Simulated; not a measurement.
# AgCl, one structure, two calculations

Cell: a COD entry (listed for 8.6 GPa), taken as it stands.

```
Ag Cl
1.0
     3.53000    0.00000    0.00000
     0.00000    4.01100    0.00000
    -0.97255    0.00000    5.15201
Ag Cl
2 2
Direct
  0.15700 0.25000 0.21000
  0.84300 0.75000 0.79000
  0.30800 0.25000 0.70500
  0.69200 0.75000 0.29500
```

Atoms are numbered from 1 in the order listed; like atoms form one site, named after its first atom.

First run. Method: Kohn–Sham DFT, PBE, plane waves and PAW, scalar-relativistic, 420 eV cutoff, Γ-centred 10×8×7 k-points, Fermi–Dirac smearing 0.01 eV.

```tsv
site	atom	V_zz (10²¹ V/m²)	η
Ag	1	2.07	0.08
Cl	3	-4.19	0.54
```

Second run. The same atoms and settings, except that the functional is r2SCAN and the cutoff is 500 eV.

**Question.** Given the first result, estimate the second.

**Answer.** 

| site | atom | V_zz | η | change of V_zz |
| --- | --- | --- | --- | --- |
| Ag | 1 | 2.45 | 0.16 | +0.38 |
| Cl | 3 | -3.79 | 0.50 | +0.40 |

The largest change of V_zz is on Cl, from -4.19 to -3.79. In per cent, |V_zz| changes by +18 on Ag, -9 on Cl (all sites that start above 0.5).

For the first run: At this cell the PBE pressure is 10 GPa, so with PBE the cell would grow if it were relaxed. The largest force is 0.9 eV/Å, so the atoms aren't at the calculated equilibrium and relaxing them would move these values. Without spin–orbit coupling (the program notes it for Ag) the gradients can shift by some per cent, and by up to a factor of two, as the program warns.
For the second run: At this cell the r2SCAN pressure is 9 GPa, so with r2SCAN the cell would grow if it were relaxed. The largest force is 1.0 eV/Å, so the atoms aren't at the calculated equilibrium and relaxing them would move these values. Without spin–orbit coupling (the program notes it for Ag) the gradients can shift by some per cent, and by up to a factor of two, as the program warns.

Time and hardware: of two timed runs behind this (inputs of 4 atoms), the shorter needed 18 s of wall time and the longer 55 s, on one thread of Arm Neoverse V2. Launch command: `dft run input.yaml --threads 1 --pin off --max-ram 3072MiB --backend cpu --events-out ev --progress --plain --runs-dir out`. The hosts were shared, and the program was a development build.
